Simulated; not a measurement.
# LiAu: trial inputs

The task: vary one input for LiAu at random, run each variation, and where one fails, undo its changes one group at a time.

Computed with an electronic-structure code (DFT PBE, scalar-relativistic, plane waves, PAW for the reference; the trials change it, as their inputs show, unless a step's input says otherwise).

13 further runs of the same task are left out: 5 that didn't finish, 8 set aside as unsound or not needed.

## (1) The starting structure

It takes space group Pm-3m (No. 221, cubic). The conventional cell has a = 3.084 Å, b = 3.084 Å, c = 3.084 Å, α = 90.00°, β = 90.00°, γ = 90.00°. Around Li (site symmetry m-3m) lie 8 Au at 2.67 Å. Au (site symmetry m-3m) is surrounded by 8 Li at 2.67 Å.

As a file:

```cif
data_structure
_symmetry_space_group_name_H-M 'Pm-3m'
_symmetry_Int_Tables_number 221
_cell_length_a 3.0839
_cell_length_b 3.0839
_cell_length_c 3.0839
_cell_angle_alpha 90.000
_cell_angle_beta 90.000
_cell_angle_gamma 90.000
_cell_volume 29.33
loop_
_atom_site_label
_atom_site_type_symbol
_atom_site_symmetry_multiplicity
_atom_site_Wyckoff_symbol
_atom_site_fract_x
_atom_site_fract_y
_atom_site_fract_z
_atom_site_occupancy
Li1 Li 1 a 0.00000 0.00000 0.00000 1
Au1 Au 1 b 0.50000 0.50000 0.50000 1
```

The structure comes from the Materials Project (structure only); it is used as listed.

## (2) The reference run

Input file input.yaml:

```yaml
crystal:
  lattice:
    - [3.08394824, 0.0, 0.0]
    - [0.0, 3.08394824, 0.0]
    - [0.0, 0.0, 3.08394824]
  atoms:
    - { symbol: Li, position: [0.0, 0.0, 0.0] }
    - { symbol: Au, position: [0.5, 0.5, 0.5] }
basis:
  ecutwfc: 420
kpoints:
  mp_grid: { grid: [6, 6, 6] }
hamiltonian:
  xc: pbe
scf:
  occupations: { method: gaussian, width: 0.1 }
output:
  forces: true
  stress: true
  eigenvalues: true
```

Run with:

```
$ dft run input.yaml --threads 1 --pin off --max-ram 1331MiB --backend cpu --events-out ev --progress --plain --runs-dir out
```

Output, cut to the lines that bear on the results:

```text
Warning: RAYON_NUM_THREADS=1 ignored (pool sized by the plan → 1); use --threads N
[...]
Pseudopotentials: kind: paw
Pseudopotential: Li, paw, valence charge 3, recommended cutoff 420 eV (normal), Li.paw
Pseudopotential: Au, paw, valence charge 19, recommended cutoff 420 eV (normal), Au.paw
Functional definition: PBE
[...]
Crystal: 2 atoms, lattice volume = 29.331 Å³
Basis set: ecut = 420 eV, 587 PW (Γ), exchange–correlation on 48×48×48 points (8 copies of the dense FFT grid, shifted against one another)
Bands: 15, of which v1, the nominal top of the filled ones, is band 11 counted from 1 (10 counted from 0)
Symmetry: 48 space group operations
Space group: Pm-3m (ITA 221), of the structure as read, at distance tolerance 3.1e-5 Å
k-points: 20 of 216
[...]
SCF iter   1: F=—  HF=-13355.059418 eV  |F-HF|=—  |Δ(HF+E_count)|=         —  Δρ=2.88e-3  dr2=2.76e-3  ethr=1.77e-3  ⟨swp⟩=4.7  Hψ=1368  notcnv=0
[...]
SCF iter   6: F=-13355.059073 eV  HF=-13355.059073 eV  |F-HF|=1.46e-11  |Δ(HF+E_count)|=  5.44e-10  Δρ=3.95e-7  dr2=3.92e-11  ethr=1.16e-11  ⟨swp⟩=2.6  Hψ=910  notcnv=0
[...]
SCF converged after 6 iterations
Free energy (F): -13355.059073 eV
[...]
E sigma→0 (E₀):  -13355.056282 eV
Entropy (-TS):   -0.005582 eV (-2.791 meV/atom)
Fermi energy:    12.720010 eV
[...]
--- Forces (eV/Å), atoms counted from 1 ---
  atom   1  Li     0.00000000     0.00000000     0.00000000
  atom   2  Au     0.00000000    -0.00000000    -0.00000000
[...]
--- Stress (GPa, compression-positive) ---
        3.875339       0.000000      -0.000000
       -0.000000       3.875339       0.000000
        0.000000       0.000000       3.875339
  P = ⅓ Tr σ = 3.8753 GPa (38.753 kbar)
--- Band table (eV; the first three rows and the last of 20) ---
  k-point 0: bands = ["-92.3573", "-43.7741", "-43.7741", "-43.7741", "-32.4761", "5.4292", "7.6579", "7.6579", "9.9989", "9.9989", "9.9989", "20.0896", "20.0896", "20.0896", "26.6025"]
[...]
```

Run time: 1.8 s. Hardware: 1 thread of an x86-64 CPU, shared host; peak memory 0.29 GiB.

Result: -6677.5281 eV/atom at zero smearing, pressure 3.88 GPa and no gap on the mesh.

These settings were drawn at random to show what each does; none of the numbers is a converged property of the crystal. Energies are extrapolated to zero smearing. Many trials also carry a cap on SCF cycles, which stays when other changes are undone.

## (3) Trial 1

input.yaml, as its differences from that of step 2:

```diff
@@ -17,4 +17,4 @@
 output:
-  forces: true
-  stress: true
+  forces: false
+  stress: false
   eigenvalues: true
```

Run with:

```
$ dft run input.yaml --threads 1 --pin off --max-ram 1331MiB --backend cpu --events-out ev --progress --plain --runs-dir out
```

Output, cut to the lines that bear on the results:

```text
[...]
SCF converged after 6 iterations
Free energy (F): -13355.059067 eV
[...]
E sigma→0 (E₀):  -13355.056275 eV
Entropy (-TS):   -0.005582 eV (-2.791 meV/atom)
Fermi energy:    12.720002 eV
[...]
--- Band table (eV; the first three rows and the last of 20) ---
  k-point 0: bands = ["-92.3573", "-43.7741", "-43.7741", "-43.7741", "-32.4760", "5.4292", "7.6579", "7.6579", "9.9989", "9.9989", "9.9989", "20.0896", "20.0896", "20.0896", "26.6025"]
[...]
```

Wall time 1.8 s (1 thread of an x86-64 CPU, shared host); peak memory 0.27 GiB.

The run converges in 6 SCF iterations on 20 irreducible k-points: the reference's energy to 0.01 meV per atom, no gap on the mesh.

## (4) Trial 2

input.yaml, as its differences from that of step 2:

```diff
@@ -8,2 +8,3 @@
     - { symbol: Au, position: [0.5, 0.5, 0.5] }
+total_charge: -2
 basis:
@@ -16,2 +17,6 @@
   occupations: { method: gaussian, width: 0.1 }
+  eigensolver: { mixed_precision: false }
+  max_iter: 80
+  convergence: { dr2_threshold: "1e-8 eV" }
+  self_checks: high
 output:
```

Run with:

```
$ dft run input.yaml --threads 1 --pin off --max-ram 1331MiB --backend cpu --events-out ev --progress --plain --runs-dir out
```

Output, cut to the lines that bear on the results:

```text
Warning: output.stress: scf.convergence.dr2_threshold = 1e-8 eV is looser than the 2e-10 eV advised for a printed stress (1e-10 eV for each atom of the cell: 2). What an SCF threshold leaves in a stress goes as its square root, and in the free energy as the threshold itself, and one [...]
Warning: RAYON_NUM_THREADS=1 ignored (pool sized by the plan → 1); use --threads N
[...]
Pseudopotentials: kind: paw
Pseudopotential: Li, paw, valence charge 3, recommended cutoff 420 eV (normal), Li.paw
Pseudopotential: Au, paw, valence charge 19, recommended cutoff 420 eV (normal), Au.paw
Functional definition: PBE
[...]
Crystal: 2 atoms, lattice volume = 29.331 Å³
Basis set: ecut = 420 eV, 587 PW (Γ), exchange–correlation on 48×48×48 points (8 copies of the dense FFT grid, shifted against one another)
Bands: 16, of which v1, the nominal top of the filled ones, is band 12 counted from 1 (11 counted from 0)
Symmetry: 48 space group operations
Space group: Pm-3m (ITA 221), of the structure as read, at distance tolerance 3.1e-5 Å
k-points: 20 of 216
[...]
SCF iter   1: F=—  HF=-13347.677161 eV  |F-HF|=—  |Δ(HF+E_count)|=         —  Δρ=4.65e-1  dr2=8.30e1  ethr=1.77e-3  ⟨swp⟩=4.8  Hψ=1404  notcnv=0
[...]
SCF iter   8: F=-13325.894528 eV  HF=-13325.894528 eV  |F-HF|=9.64e-10  |Δ(HF+E_count)|=   1.25e-8  Δρ=1.53e-6  dr2=1.17e-9  ethr=4.17e-11  ⟨swp⟩=5.8  Hψ=1498  notcnv=0
[...]
SCF converged after 8 iterations
Free energy (F): -13325.894528 eV
[...]
E sigma→0 (E₀):  -13325.891873 eV
Entropy (-TS):   -0.005310 eV (-2.655 meV/atom)
Fermi energy:    16.859141 eV
[...]
--- Forces (eV/Å), atoms counted from 1 ---
  atom   1  Li    -0.00000000    -0.00000000     0.00000000
  atom   2  Au     0.00000000    -0.00000000     0.00000000
[...]
--- Stress (GPa, compression-positive) ---
      -12.168758       0.000000       0.000000
        0.000000     -12.168758       0.000000
        0.000000       0.000000     -12.168758
  P = ⅓ Tr σ = -12.1688 GPa (-121.688 kbar)
--- Band table (eV; the first three rows and the last of 20) ---
  k-point 0: bands = ["-92.3347", "-43.6958", "-43.6958", "-43.6958", "-33.1679", "4.4900", "7.3329", "7.3329", "9.8138", "9.8138", "9.8138", "18.9685", "18.9685", "18.9685", "25.5133", "25.5133"]
[...]
```

Run time: 3 s. Hardware: 1 thread of an x86-64 CPU, shared host; peak memory 0.3 GiB.

The run converges in 8 SCF iterations on 20 irreducible k-points: pressure -12.17 GPa (with the neutralising background of the charged cell), no gap on the mesh. It warns that the typed SCF threshold is loose for the stress.

## (5) Trial 3

input.yaml, as its differences from that of step 2:

```diff
@@ -14,4 +14,6 @@
   xc: pbe
+  hubbard: { sites: [{ site: 4, l: d, u_eff: 3.0 }] }
 scf:
   occupations: { method: gaussian, width: 0.1 }
+  max_iter: 82
 output:
@@ -20 +22,4 @@
   eigenvalues: true
+magnetization:
+  spin_polarized: true
+  initial_magnetization: 26
```

Run with:

```
$ dft run input.yaml --threads 1 --pin off --max-ram 1331MiB --backend cpu --events-out ev --progress --plain --runs-dir out
```

Output:

```text
Error: invalid value for `hamiltonian.hubbard.sites[].site`: index 4 out of range (n_sites = 2)
```

It took 0.37 s on 1 thread, shared host; peak memory 0.09 GiB.

The program refuses the input.

## (6) Trial 3, with the Hubbard term set back

input.yaml, as its differences from that of step 5:

```diff
@@ -14,3 +14,2 @@
   xc: pbe
-  hubbard: { sites: [{ site: 4, l: d, u_eff: 3.0 }] }
 scf:
```

Run with:

```
$ dft run input.yaml --threads 1 --pin off --max-ram 1331MiB --backend cpu --events-out ev --progress --plain --runs-dir out
```

Output, cut to the lines that bear on the results:

```text
Warning: RAYON_NUM_THREADS=1 ignored (pool sized by the plan → 1); use --threads N
[...]
Pseudopotentials: kind: paw
Pseudopotential: Li, paw, valence charge 3, recommended cutoff 420 eV (normal), Li.paw
Pseudopotential: Au, paw, valence charge 19, recommended cutoff 420 eV (normal), Au.paw
Functional definition: PBE
[...]
Crystal: 2 atoms, lattice volume = 29.331 Å³
Basis set: ecut = 420 eV, 587 PW (Γ), exchange–correlation on 48×48×48 points (8 copies of the dense FFT grid, shifted against one another)
Bands: 29, of which v1, the nominal top of the filled ones, is band 11 counted from 1 (10 counted from 0)
Symmetry: 48 space group operations
Space group: Pm-3m (ITA 221), of the structure as read, at distance tolerance 3.1e-5 Å
Magnetic group: BNS 221.92 (UNI 1594), of the structure as read, at distance tolerance 3.1e-5 Å
k-points: 20 of 216
[...]
Starting moments: Σ|m| = 26 μB on 2 of 2 sites
[...]
WARN: the starting moments were not kept: the SCF closed with an absolute magnetisation of 1.1e-6 μB, where they sum to 26 μB in size (2 sites). That is at most 0.1 of that sum. Measured as dr2_m measures the in/out step, that magnetisation stands 1.2e-13 eV from none, at or under the [...]
SCF converged after 16 iterations
Magnetization: -0.0000 μB (11.0000 up, 11.0000 down)
Absolute magnetization: 0.0000 μB (∫|ρ↑−ρ↓|, with the PAW one-centre terms)
Spin contamination: 0.0000 ħ² per cell (⟨S²⟩ above its minimum at these occupations)
Per-site moments (μB) at R_I (Å): [(-3.6135293063034856e-7, 1.1016957269159775), (-5.551445514376431e-8, 1.1016957269159775)]
Free energy (F): -13355.059073 eV
[...]
E sigma→0 (E₀):  -13355.056282 eV
Entropy (-TS):   -0.005582 eV (-2.791 meV/atom)
Fermi energy:    12.720009 eV
[...]
--- Forces (eV/Å), atoms counted from 1 ---
  atom   1  Li    -0.00000000     0.00000000    -0.00000000
  atom   2  Au     0.00000000    -0.00000000     0.00000000
[...]
--- Stress (GPa, compression-positive) ---
        3.875331      -0.000000       0.000000
       -0.000000       3.875331       0.000000
        0.000000       0.000000       3.875331
  P = ⅓ Tr σ = 3.8753 GPa (38.753 kbar)
--- Band table (eV; the first three rows and the last of 40) ---
[...]
```

Wall time 7.2 s (1 thread of an x86-64 CPU, shared host); peak memory 0.3 GiB.

The run converges in 16 SCF iterations on 20 irreducible k-points: the reference's energy to 0.01 meV per atom, pressure 3.88 GPa, no gap on the mesh, cell moment 0.00 μB. It warns that the starting moments were lost.

[end of part 1 of 2]
